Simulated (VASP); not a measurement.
# WS2: relaxation of cell and atoms with PBE+D3(BJ)

WS2, a slab with vacuum:

```
CELL_PARAMETERS angstrom
3.18000 0.00000 0.00000
-1.59000 2.75396 0.00000
0.00000 0.00000 39.87500
ATOMIC_POSITIONS crystal
S 0.33333 0.66667 0.22571
S 0.33333 0.66667 0.30408
S 0.66667 0.33333 0.38245
S 0.66667 0.33333 0.46082
S 0.33333 0.66667 0.53918
S 0.33333 0.66667 0.61755
S 0.66667 0.33333 0.69592
S 0.66667 0.33333 0.77429
W 0.66667 0.33333 0.26489
W 0.33333 0.66667 0.42163
W 0.66667 0.33333 0.57837
W 0.33333 0.66667 0.73511
```

| Property | Result |
| --- | --- |
| Program | VASP 6.6.1 |
| Task | relaxation of cell and atoms |
| Functional | PBE |
| Dispersion | D3(BJ) |
| Potentials or basis | VASP PAW PBE potentials, release 64 (S, W_sv) |
| Cutoff | 600 eV |
| k mesh | 12 × 12 × 1 |
| Occupations | gaussian, width 0.03 eV |
| Spin | no spin polarisation |
| Further INCAR settings | ALGO = Normal; EDIFF = 1e-06; IBRION = 2; EDIFFG = -0.01; NSW = 90; ISIF = 3 |

```yaml
Relaxed_volume: 28.66 Å³/atom
Relaxed_cell: a = 3.156 Å, b = 3.156 Å, c = 39.875 Å, α = 90.00°, β = 90.00°, γ = 120.00°
Space_group_after_relaxing_to_0.05_Å: P-3m1 (No. 164)
Energy_gained_by_relaxing: 4.1 meV/atom
Ionic_steps: 71
Largest_force_after_relaxing: 0.009 eV/Å
Band_gap_on_the_k_mesh: 1.09 eV, indirect (least direct gap 1.85 eV)
Dispersion_energy_per_atom: -0.400 eV
```

Forces on the atoms (eV/Å):
```
S    0.000  0.000 -0.001
S    0.000  0.000  0.008
S    0.000  0.000  0.006
S    0.000  0.000  0.009
S    0.000  0.000 -0.009
S    0.000  0.000 -0.006
S    0.000  0.000 -0.008
S    0.000  0.000  0.001
W    0.000  0.000  0.008
W    0.000  0.000 -0.003
W    0.000  0.000  0.003
W    0.000  0.000 -0.008
```

The path:
```
step  energy change (eV)  largest force (eV/Å)  pressure (GPa)  volume (Å³)
   1              0.0000                0.1503           -0.79       349.21
   3             -0.0215                0.2412            0.33       344.22
   5             -0.0307                0.0260           -0.23       343.47
   7             -0.0313                0.0362           -0.18       343.29
   9             -0.0325                0.0935            0.02       342.50
  11             -0.0326                0.0937            0.02       342.50
  13             -0.0331                0.0966            0.00       342.53
  15             -0.0347                0.1056           -0.06       342.62
  17             -0.0384                0.1542           -0.29       342.99
  19             -0.0400                0.1716           -0.31       343.11
  21             -0.0434                0.0832            0.01       343.31
  23             -0.0443                0.0668           -0.09       343.25
  25             -0.0452                0.0438           -0.06       343.93
  27             -0.0454                0.0528           -0.04       343.95
  29             -0.0459                0.0385           -0.06       343.91
  31             -0.0469                0.0698           -0.13       343.75
  33             -0.0475                0.0359           -0.08       343.50
  35             -0.0476                0.0206           -0.08       343.54
  37             -0.0477                0.0384           -0.12       343.72
  39             -0.0477                0.0134           -0.10       343.63
  41             -0.0478                0.0133           -0.08       343.72
  43             -0.0478                0.0152           -0.13       343.91
  45             -0.0478                0.0140           -0.10       343.82
  47             -0.0479                0.0297           -0.06       343.82
  49             -0.0481                0.0300           -0.08       343.83
  51             -0.0484                0.0474           -0.18       343.91
  53             -0.0485                0.0441           -0.17       343.86
  55             -0.0487                0.0405           -0.13       343.65
  57             -0.0488                0.0331           -0.11       343.60
  59             -0.0489                0.0235           -0.05       343.58
  61             -0.0489                0.0147           -0.08       343.85
  63             -0.0490                0.0167           -0.07       343.90
  65             -0.0491                0.0391           -0.06       343.96
  67             -0.0492                0.0296           -0.05       343.96
  69             -0.0493                0.0395           -0.03       343.96
  71             -0.0495                0.0086           -0.08       343.93
```

Final structure:
```yaml
crystal:
  lattice:
    - [3.15588, 0.00000, 0.00000]
    - [-1.57794, 2.73307, 0.00000]
    - [0.00000, 0.00000, 39.87500]
  atoms:
    - { symbol: S, position: [0.33333, 0.66667, 0.23043] }
    - { symbol: S, position: [0.33333, 0.66667, 0.30949] }
    - { symbol: S, position: [0.66667, 0.33333, 0.38367] }
    - { symbol: S, position: [0.66667, 0.33333, 0.46267] }
    - { symbol: S, position: [0.33333, 0.66667, 0.53733] }
    - { symbol: S, position: [0.33333, 0.66667, 0.61633] }
    - { symbol: S, position: [0.66667, 0.33333, 0.69051] }
    - { symbol: S, position: [0.66667, 0.33333, 0.76957] }
    - { symbol: W, position: [0.66667, 0.33333, 0.26998] }
    - { symbol: W, position: [0.33333, 0.66667, 0.42317] }
    - { symbol: W, position: [0.66667, 0.33333, 0.57683] }
    - { symbol: W, position: [0.33333, 0.66667, 0.73002] }
```

Levels at points of the mesh, in eV from the valence-band top:
```tsv
k point	band 50	band 51	band 52	band 53	band 54	band 55
(0.00, 0.00, 0.00)	-0.57	-0.20	0.00	2.35	2.35	2.35
(0.50, 0.00, 0.00)	-1.57	-1.51	-1.47	2.38	2.40	2.42
```

It took 46 min on 8 MPI ranks on Intel(R) Xeon(R) 6975P-C (Granite Rapids), on a shared host, peak memory 0.86 GiB a rank.

Caveat: spin-orbit coupling is left out, which moves the levels of the heavy elements.
